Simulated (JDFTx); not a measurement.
The system is HfBe5.

```
Hf Be
1.0
     4.51940    0.00000    0.00000
    -2.25970    3.91392    0.00000
     0.00000    0.00000    3.43969
Hf Be
1 5
Cartesian
  0.0000 0.0000 0.0000
  -1.1299 1.9570 1.7198
  1.1299 1.9570 1.7198
  2.2597 0.0000 1.7198
  2.2597 1.3046 0.0000
  0.0000 2.6093 0.0000
```

The cell comes from a database or a generator and needn't be the stable form of this composition.

```yaml
Program: JDFTx 1.7.0 (patched build)
Task: single point
Functional: PBEsol
Potentials_or_basis: PseudoDojo-SR-PBEsol-0.4.1-standard with smoothed tails
Cutoff: 1197 eV
Density_cutoff: 9578 eV
k_mesh: 7 × 7 × 8
Occupations: fermi-dirac, width 0.05 eV
Spin: no spin polarisation
```

On this cell: pressure -1.4 GPa; largest force under 0.003 eV/Å; band gap on the k mesh none (metal or under the smearing width).

The same run follows on a disturbed copy (atoms moved at random, drawn with an rms of 0.05 Å):

```
Hf Be
1.0
     4.51940    0.00000    0.00000
    -2.25970    3.91392    0.00000
     0.00000    0.00000    3.43969
Hf Be
1 5
Cartesian
  -0.0133 -0.0074 0.0107
  -1.1339 2.0227 1.6742
  1.1297 1.9241 1.7312
  2.2516 0.0273 1.6852
  2.1999 1.3418 0.0160
  -0.0261 2.6345 -0.0311
```

What does the disturbed cell give?

The energy (extrapolated to zero smearing) moves by +11.0 meV/atom; pressure -1.1 GPa; largest force 0.609 eV/Å; band gap on the k mesh none (metal or under the smearing width).

Forces on the atoms (eV/Å):
```
Hf  -0.137  0.476 -0.231
Be  -0.240 -0.421  0.349
Be  -0.335  0.457 -0.155
Be  -0.002 -0.113  0.263
Be   0.459 -0.246 -0.316
Be   0.255 -0.152  0.090
```

Stress tensor (GPa, compression positive):
```
-1.47  0.45 -0.02
 0.45 -0.91 -0.10
-0.02 -0.10 -0.94
```

Caveats: the empty levels aren't tightly converged (some runs).

Cost: of two timed runs behind this (PBEsol single point; inputs of 6 atoms), the shorter took 2.6 min of wall time and the longer 12 min, on one thread of Intel Xeon 6975P-C (Granite Rapids). Launch command: `jdftx -c 1 -i HfBe5.in -o HfBe5.out`. The hosts were shared with other jobs.
